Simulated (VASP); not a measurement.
LiHF2, 4 atoms in the cell. The typed cell holds 4 atoms: a = 4.684 Å, b = 4.684 Å, c = 4.684 Å, α = 36.51°, β = 36.51°, γ = 36.51°. The cell comes from a database or a generator and needn't be the stable form of this composition. The cell isn't the ideal one: grid = ENCUT=900 k=6x6x6 ISMEAR=0 SIGMA=0.02 PREC=Accurate EDIFF=1e-08 LREAL=False ADDGRID=False LASPH=True; atoms moved at random, drawn with an rms of 0.1 Å.

```yaml
Program: VASP 6.6.1
Task: single point
Functional: LDA
Potentials_or_basis: VASP PAW LDA potentials, release 64 (F, Li_sv, H)
Cutoff: 900 eV
k_mesh: 6 × 6 × 6
Occupations: gaussian, width 0.02 eV
Spin: no spin polarisation
Further_INCAR_settings: ADDGRID = False; ALGO = Normal; EDIFF = 1e-08
```

Potentials or basis: VASP PAW LDA potentials, release 64 (F, Li_sv, H).

The run is started by

```console
$ cat potpaw_LDA.64/F/POTCAR potpaw_LDA.64/Li_sv/POTCAR potpaw_LDA.64/H/POTCAR > POTCAR
$ mpirun -np 1 vasp_std > vasp.out
```

Hardware: 1 thread of Intel(R) Xeon(R) Platinum 8559C (Emerald Rapids), with other jobs on the host.

Estimate the wall time of this run.

Run time: 2.3 min on 1 thread of Intel(R) Xeon(R) Platinum 8559C (Emerald Rapids), with other jobs on the host, peak memory 0.3 GiB. Counts: scf iterations 14, k points 112.
